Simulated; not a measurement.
Take a crystal in which Zr has been replaced by Ti on all its sites, with the cell rescaled by a rough guess (in some cases also distorted within its space group) and nothing relaxed:

```
Ti Al
1.0
    -1.92122    1.92122    4.36500
     1.92122   -1.92122    4.36500
     1.92122    1.92122   -4.36500
Ti Al
1 3
Direct
  0.00000 0.00000 0.00000
  0.50000 0.50000 0.00000
  0.75000 0.25000 0.50000
  0.25000 0.75000 0.50000
```

All numbers below come from DFT PBE, scalar-relativistic, plane waves, PAW.

Plane waves to 420 eV, a k mesh through Γ of 16×16×16 on the computed 4-atom cell and Gaussian smearing (0.10 eV); no spin polarisation.

Question: Will this cell want to expand or contract, and how hard?

Answer: The pressure is -1.1 GPa (positive in compression), so the cell would contract.

Question: Is it a metal on this mesh?

Answer: Yes, a band crosses the Fermi level.

Question: What is its energy against the elements in their standard states?

Answer: -0.394 eV/atom at this unrelaxed geometry, with the elements in the same functional.

Cost: 3 timed runs behind this took 1.9 to 8.8 s of wall time each, on 1 to 4 threads (processor not recorded). Among them: PBE single point, 8.8 s on one thread. The program was a development build.
